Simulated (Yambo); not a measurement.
BaO:

```
Ba O
1.0
     0.00000    2.75000    2.75000
     2.75000    0.00000    2.75000
     2.75000    2.75000    0.00000
Ba O
1 1
Cartesian
  0.0000 0.0000 0.0000
  2.7500 2.7500 2.7500
```

Base run:

- Program: Yambo 5.3.0
- Functional: PBEsol
- Potentials or basis: PseudoDojo 0.4.1 SR PBEsol standard
- Cutoff: 1143 eV
- Density cutoff: 4572 eV
- k mesh: 18 × 18 × 18
- Occupations: fixed
- Spin: no spin polarisation

Its results: band gap on the k mesh, mean-field level 1.83 eV, direct.

Question: The run is repeated on the same cell with these changes: functional from PBEsol to PBE; potentials or basis from PseudoDojo 0.4.1 SR PBEsol standard to PseudoDojo 0.4.1 SR PBE standard. What comes out?

Answer: Band gap on the k mesh, mean-field level 1.94 eV, direct.

Caveats: the LDA kernel is used on GGA states, which is inconsistent by a few percent; this release of the barium file is off; spin-orbit coupling is left out, which moves the levels of the heavy elements.

A k mesh can miss the band edges.

Timing: of two timed runs behind this (inputs of 2 atoms), the shorter needed 38 s of wall time and the longer 40 s, on one thread of Arm Neoverse V2. The hosts were shared with other jobs. The ground-state runs before Yambo's aren't counted.
